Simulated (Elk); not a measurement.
**P: Kohn–Sham core eigenvalues**

```
CELL_PARAMETERS angstrom
-1.69151 2.51517 1.85894
1.69151 -2.51517 1.85894
1.69151 2.51517 -1.85894
ATOMIC_POSITIONS crystal
P 0.80331 0.05331 0.75000
P 0.19669 0.94669 0.25000
```

Atom numbers follow the list: P1, P2.

The conventional cell has a = 3.383 Å, b = 5.030 Å, c = 3.718 Å, α = 90.00°, β = 90.00°, γ = 90.00°. Around P (atom 1) lie 4 P at 2.24 to 2.55 Å.

Structure from Materials Project entry mp-7245 (possibly hypothetical), not relaxed further.

Theory: Elk 11.2.3 with local patches, DFT, PBE, all-electron APW+lo, Dirac cores, scalar-relativistic bands.

Settings: a Γ-centred 11×11×11 k mesh, Fermi–Dirac smearing of 0.0816 eV, R·Kmax = 8 on the mean sphere radius, lmax = 10, no spin polarisation; Elk's stock basis has no local orbital for empty d or f shells, so empty levels can lie too high; no run of a second program bears this one out, and levels, gaps and moments can depend on Elk's basis and start.

Levels are Kohn–Sham eigenvalues in eV below the Fermi level. Cores are solved by the Dirac equation on point nuclei, without Breit or QED terms; the bands are scalar-relativistic. These are initial-state values: measured binding energies are usually larger (except deep s levels of the heaviest atoms), while splittings and shifts carry over better.

Problem. List the core levels of P1.

Solution. 1s 2079.6, 2s 169.63, 2p1/2 120.73, 2p3/2 119.82.

Problem. What are the spin–orbit splittings of the core shells of P1?

Solution. 2p 0.9 eV.

The Elk run behind this (2 atoms in its input) took 2.8 min on one thread (processor not recorded).
